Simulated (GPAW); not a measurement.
Crystal: Li2O.

```
CELL_PARAMETERS angstrom
0.00000 2.32685 2.32685
2.32685 0.00000 2.32685
2.32685 2.32685 0.00000
ATOMIC_POSITIONS crystal
O 0.00000 0.00000 0.00000
Li 0.25000 0.25000 0.25000
Li 0.75000 0.75000 0.75000
```

The cell comes from a database or a generator and needn't be the stable form of this composition.

```yaml
Program: GPAW 26.7.0
Task: single point
Functional: PBE
Potentials_or_basis: GPAW PAW data sets (gpaw-data 1.2.1)
Cutoff: 800 eV
Basis: pw
k_mesh: 10 × 10 × 10
Occupations: fermi-dirac, width 0.05 eV
Spin: no spin polarisation
```

On this cell: pressure 1.1 GPa; largest force zero by symmetry; band gap on the k mesh 4.93 eV, indirect (least direct gap 5.09 eV).

The same run follows on a disturbed copy (atoms moved at random, drawn with an rms of 0.05 Å):

```
CELL_PARAMETERS angstrom
0.00000 2.32685 2.32685
2.32685 0.00000 2.32685
2.32685 2.32685 0.00000
ATOMIC_POSITIONS crystal
O 0.98517 0.00708 0.01581
Li 0.25708 0.23474 0.27505
Li 0.75130 0.73998 0.75352
```

Task: What does the disturbed cell give?

Result: The energy moves by +6.9 meV/atom; pressure 1.4 GPa; largest force 0.342 eV/Å; band gap on the k mesh 4.86 eV, indirect (least direct gap 5.02 eV).

Forces in eV/Å, atoms in the order of the input:
```
O   -0.263  0.218  0.008
Li  -0.001 -0.334 -0.022
Li   0.265  0.115  0.014
```

Stress tensor (GPa, compression positive):
```
 1.38 -0.24 -0.16
-0.24  1.52 -0.10
-0.16 -0.10  1.42
```

A k mesh can miss the band edges.

Of two timed runs behind this (PBE single point; inputs of 3 atoms), the shorter needed 18 s of wall time and the longer 2.2 min, on one thread of Intel Xeon Platinum 8375C (Ice Lake). The hosts were shared with other jobs, which can slow a run.
